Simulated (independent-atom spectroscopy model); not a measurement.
**YSnAu: microprobe k-ratios**

Material: YSnAu, density 9.799 g/cm³ (from a cell in the Crystallography Open Database). k-ratios are calculated against notional pure-element standards by Monte Carlo with 8000 tracks; absorption is included, secondary fluorescence is not, and H to Be give no line.

Input settings:

```yaml
task: "epma"
elements: ["Y", "Sn", "Au"]
counts: [1, 1, 1]
density: 9.799   # g/cm^3
beam_energy: 10.0   # keV
take_off_angle: 40   # deg
```

Beam 10 keV at normal incidence, take-off angle 40°.

| line | mass share (%) | k-ratio | k / mass fraction | escaping fraction | mean depth (nm) |
| --- | --- | --- | --- | --- | --- |
| Y Lα | 22.0 | 0.228 | 1.04 | 0.84 | 92 |
| Sn Lα | 29.3 | 0.279 | 0.95 | 0.87 | 80 |
| Au Mα | 48.7 | 0.424 | 0.87 | 0.82 | 92 |

Run: 1.6 s of CPU time on 1 thread of Intel(R) Xeon(R) Processor @ 2.60GHz (shared host), peak memory 0.87 GiB. The time includes the standards where they had not yet been cached.
